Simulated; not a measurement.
Structure: MoSe2 (R3m) from a database of computed structures, at its r2SCAN+rVV10 minimum. The symmetry is R3m (No. 160, trigonal); conventional cell a = 3.308 Å, c = 19.599 Å, 20.64 Å³ an atom. Around Mo lie 6 Se at 2.53 Å; around Se lie 3 Mo at 2.53 Å.

```cif
data_structure
_symmetry_space_group_name_H-M 'R3m:H'
_symmetry_Int_Tables_number 160
_cell_length_a 3.3083
_cell_length_b 3.3083
_cell_length_c 19.5989
_cell_angle_alpha 90.000
_cell_angle_beta 90.000
_cell_angle_gamma 120.000
_cell_volume 185.77
loop_
_atom_site_label
_atom_site_type_symbol
_atom_site_symmetry_multiplicity
_atom_site_Wyckoff_symbol
_atom_site_fract_x
_atom_site_fract_y
_atom_site_fract_z
_atom_site_occupancy
Mo1 Mo 3 a 0.00000 0.00000 0.33320 1
Se1 Se 3 a 0.33333 0.66667 0.24875 1
Se2 Se 3 a 0.66667 0.33333 0.08439 1
```

3 runs of a PAW code on this cell differ in the functional (and in the settings that go with it). Levels are in eV from each run's valence top; v1 is the last filled band, c1 the first empty one.

Run A, mean stress -1.8 GPa (compression positive):

| point | v5 | v3 | v1 | c1 | c2 | c3 |
| --- | --- | --- | --- | --- | --- | --- |
| Γ | -2.95 | -1.76 | -1.04 | 3.06 | 3.06 | 3.48 |
| T | -2.97 | -1.73 | 0.00 | 3.19 | 3.19 | 3.32 |
| H₂ | -4.86 | -3.83 | -0.41 | 1.54 | 2.80 | 3.52 |
| L | -4.97 | -2.31 | -1.16 | 2.10 | 2.45 | 4.23 |

Run B, mean stress -1.9 GPa (compression positive):

| point | v5 | v3 | v1 | c1 | c2 | c3 |
| --- | --- | --- | --- | --- | --- | --- |
| Γ | -3.00 | -1.78 | -1.06 | 3.75 | 3.75 | 4.20 |
| T | -3.02 | -1.74 | 0.00 | 3.88 | 3.88 | 4.02 |
| H₂ | -4.93 | -3.88 | -0.41 | 2.20 | 3.49 | 4.24 |
| L | -5.04 | -2.35 | -1.18 | 2.78 | 3.15 | 4.94 |

Run C, mean stress -4.5 GPa (compression positive):

| point | v5 | v3 | v1 | c1 | c2 | c3 |
| --- | --- | --- | --- | --- | --- | --- |
| Γ | -2.59 | -1.61 | -0.85 | 2.38 | 2.38 | 2.78 |
| T | -2.60 | -1.58 | 0.00 | 2.50 | 2.50 | 2.63 |
| H₂ | -4.39 | -3.41 | -0.43 | 1.07 | 2.08 | 2.77 |
| L | -4.40 | -2.01 | -0.99 | 1.50 | 1.79 | 3.37 |

Problem. Match the runs to LDA, HSE06, PBE0.

Solution. A is HSE06, B is PBE0, C is LDA. In order of the gap: LDA 0.85, HSE06 1.41, PBE0 2.07 eV.

No spin polarisation and no zero-point or thermal motion.

Spin-orbit coupling is left out.

The stress of a hybrid is loosely converged in these runs.

Time and hardware: 6 timed runs behind this (inputs of 3 atoms) needed 10 s to 4.5 min of wall time each (median 84 s), on 2 threads of Arm Neoverse V1. For example: LDA single point, 10 s; PBE band structure, 12 s; r2SCAN+rVV10 relaxation, 2.1 min; PBE0 single point, 4.1 min; HSE06 single point, 4.5 min. Launch command: `dft run input.yaml --threads 2 --pin off --max-ram 2211MiB --backend cpu --events-out ev --progress --plain --runs-dir out`. Each time covers all that its run computed. The hosts were shared, so the times are rough. The program was a development build.
